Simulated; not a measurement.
**Point defect: Fe on a Zn site in ZnSe**

All numbers below come from an electronic-structure code, DFT PBE, scalar-relativistic, plane waves, PAW. (420 eV cutoff, 2×2×2 k-mesh, shifted by half a step, Gaussian smearing of 0.01 eV, collinear spin)

Host crystal, relaxed:

```
CELL_PARAMETERS angstrom
0.00000 2.86588 2.86588
2.86588 0.00000 2.86588
2.86588 2.86588 0.00000
ATOMIC_POSITIONS crystal
Zn 0.00000 0.00000 0.00000
Se 0.75000 0.75000 0.75000
```

Supercell of 32 atoms, rows in host cell vectors: -1 -1 3; 3 -1 -1; -1 3 -1. Atoms relax at the host's cell from a start displaced at random by 0.05 Å near the defect, so other minima may exist. The cell is small, so energies carry finite-size errors of tenths of an eV. The host's Kohn–Sham gap is 1.15 eV. Atoms are taken from and returned to the elements' standard states. Charged cells are corrected for image charges with the computed static dielectric tensor (mean 10.8) and aligned with the host's potential at far atoms (alignment terms reach 0.05 eV; the program doubts the alignment in some charges, where it is up to 0.05 eV). No band-filling term is added, and the Fermi level counts from the host's valence band top.

Defect: Fe on a Zn site at (0.000, 0.000, 0.000) of the host cell.

Task: What is the formation energy of the neutral defect?

Result: 1.57 eV.

Task: Does the neutral defect carry a moment, and how do its surroundings relax?

Result: It changes the cell's moment by 4.00 μB. The nearest neighbours before are 4 Se at 2.48 Å; after relaxation the atoms near the site are 4 Se at 2.46 Å; the largest move is 0.03 Å.

Task: Charges +1, 0, -1 were computed. Which is stable where in the gap?

Result: Among the charges computed the stable one is +1 at the valence band top, changing to 0 at 0.35 eV. In charge -1 the extra carrier would gain by moving to a band edge of the host, so it isn't bound in the gap. Levels between neighbouring charges: (+1/0) 0.35 eV, (0/-1) 1.67 eV.

Cost: 7 of the runs behind this took 9.8 s to 11 min of wall time each (median 18 s), on 1 to 4 threads of Arm Neoverse V2 or Intel Xeon Platinum 8488C (Sapphire Rapids), where recorded. For example: PBE single point, 12 s on 4 threads; PBE relaxation (3 runs), 5.6 to 11 min each on 4 threads. Launch command of the longest: `dft run input.yaml --threads 4 --pin off --max-ram 10240MiB --backend cpu --events-out ev --progress --plain --runs-dir out`. Each time covers all that its run computed. Some machines were shared, and the program was a development build.
